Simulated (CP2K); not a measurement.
Runs of CP2K 2026.2 on AlNi. It takes space group Pm-3m (No. 221, cubic). Conventional cell: a = 2.881 Å, b = 2.881 Å, c = 2.881 Å, α = 90.00°, β = 90.00°, γ = 90.00°. Ni (site symmetry m-3m) is surrounded by 8 Al at 2.50 Å. Al (site symmetry m-3m) is surrounded by 8 Ni at 2.50 Å. 

```tsv
task	level	potentials or basis	smearing	EPS_DEFAULT	MIXING METHOD	MIXING ALPHA	NBUFFER	NGRIDS	pressure (GPa)	moment (μB)
band structure	PBE	GTH_POTENTIALS Ni GTH-PBE-q18; POTENTIAL_UZH Al GTH-PBE-q3; TZVP-MOLOPT-SR-GTH, TZVP-MOLOPT-PBE-GTH basis	fermi-dirac 0.1 eV	1.0E-9	PULAY_MIXING	0.4	6	5	(a)	0.00
band structure	r2SCAN	POTENTIAL_UZH Ni GTH-SCAN-q18, Al GTH-SCAN-q3; TZVP-MOLOPT-SR-GTH, TZVP-MOLOPT-SCAN-GTH basis	fermi-dirac 0.05 eV	1.0E-10	PULAY_MIXING	0.4	6	5	-3.9	0.00
band structure	LDA	GTH_POTENTIALS Ni GTH-PADE-q18, Al GTH-PADE-q3; TZVP-MOLOPT-SR-GTH, TZVP-MOLOPT-PBE-GTH basis	fermi-dirac 0.05 eV	1.0E-9	PULAY_MIXING	0.4	6	4	-10.2	0.00
band structure	PBEsol	GTH_POTENTIALS Ni GTH-PBE-q18; POTENTIAL_UZH Al GTH-PBE-q3; TZVP-MOLOPT-SR-GTH, TZVP-MOLOPT-PBE-GTH basis	fermi-dirac 0.01 eV	1.0E-9	PULAY_MIXING	0.4	6	4	-1.9	0.00
```

Alike in all rows: spin collinear, ferromagnetic start; cell as given; k mesh 9 × 9 × 9.

Question: Fill in the values left out.

Answer: (a) 2.2.

Caveats: the basis of atomic orbitals isn't converged, which shifts pressures, moduli and gaps; the potentials were made for another functional, which shifts forces and pressure (some runs).

Wall times with 2 atoms in the input: LDA band structure, 68 s; PBE band structure, 76 s; PBEsol band structure, 79 s; r2SCAN band structure, 3.2 min. They ran on 2 threads of Arm Neoverse V2. Launch command: `OMP_NUM_THREADS=2 cp2k.psmp -i alni_bands.inp -o alni_bands.out`. This isn't a like-for-like benchmark. The hosts were shared, so the times are rough.
